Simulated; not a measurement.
Convergence notes, G0W0 on CsCl (Fm-3m)

CsCl (Fm-3m) from a database of computed structures, relaxed with r2SCAN; one-shot G0W0 without spin-orbit coupling. The values are computed, spin-unpolarised, and not measurements.

```cif
data_structure
_symmetry_space_group_name_H-M 'Fm-3m'
_symmetry_Int_Tables_number 225
_cell_length_a 7.0042
_cell_length_b 7.0042
_cell_length_c 7.0042
_cell_angle_alpha 90.000
_cell_angle_beta 90.000
_cell_angle_gamma 90.000
_cell_volume 343.62
loop_
_atom_site_label
_atom_site_type_symbol
_atom_site_symmetry_multiplicity
_atom_site_Wyckoff_symbol
_atom_site_fract_x
_atom_site_fract_y
_atom_site_fract_z
_atom_site_occupancy
Cs1 Cs 4 a 0.00000 0.00000 0.00000 1
Cl1 Cl 4 b 0.50000 0.00000 0.00000 1
```

Gaps are read over the mesh points alone. G0W0 values are finite-basis, finite-mesh values.

| start | potentials | frequency model | mesh | empty bands | screening cutoff (eV) | Kohn-Sham gap (eV) | G0W0 gap (eV) |
| --- | --- | --- | --- | --- | --- | --- | --- |
| r2SCAN | PAW | contour deformation | 4×4×4 | 256 | 120 | 5.49 | 7.67 |
| r2SCAN | PAW | contour deformation | 4×4×4 | 636 | 220 | 5.49 | 7.82 |
| r2SCAN | PAW | contour deformation | 4×4×4 | 1169 | 300 | 5.49 | 7.88 |
| HSE06 | PAW | contour deformation | 4×4×4 | 636 | 220 | 6.17 | 8.09 |
| PBE | PAW | contour deformation | 4×4×4 | 636 | 220 | 4.93 | 7.51 |
| PBE0 | PAW | contour deformation | 4×4×4 | 636 | 220 | 6.91 | 8.32 |
| r2SCAN | PAW | Godby-Needs pole | 4×4×4 | 636 | 220 | 5.49 | 7.73 |
| r2SCAN | PAW | contour deformation | 6×6×6 | 139 | 80 | 5.49 | 7.53 |
| r2SCAN | norm-conserving | contour deformation | 4×4×4 | 636 | 220 | 5.48 | 7.82 |

Over the mesh points the r2SCAN gap of 5.49 eV becomes a quasiparticle gap of 7.88 eV (X to Γ), a change of +2.39 eV. Renormalisation factors Z lie between 0.80 and 0.88.

Raising bands and cutoff together moves the gap by +0.15 eV (120 to 220 eV), then +0.06 eV (220 to 300 eV); the last step is still large, so the basis limit isn't reached. Starting from HSE06 (6.17 eV against r2SCAN's 5.49 eV) gives 8.09 eV, +0.27 eV from G0W0@r2SCAN at the same screening cutoff. Starting from PBE (4.93 eV against r2SCAN's 5.49 eV) gives 7.51 eV, -0.31 eV from G0W0@r2SCAN at the same screening cutoff. Starting from PBE0 (6.91 eV against r2SCAN's 5.49 eV) gives 8.32 eV, +0.50 eV from G0W0@r2SCAN at the same screening cutoff. The Godby-Needs plasmon pole differs from contour deformation by -0.09 eV. Norm-conserving potentials (wave cutoff 930 eV against 500 eV) shift the quasiparticle gap by 0.00 eV and the r2SCAN gap by -0.01 eV. r2SCAN runs take a wave cutoff of 500 eV.

Timing: 9 timed runs behind this (inputs of 2 atoms) took 17 to 86 s of wall time each (median 23 s), on one NVIDIA H100 GPU, with 2 threads of AMD EPYC 7R13 (Zen 3). The hosts were shared, and the program was a development build.
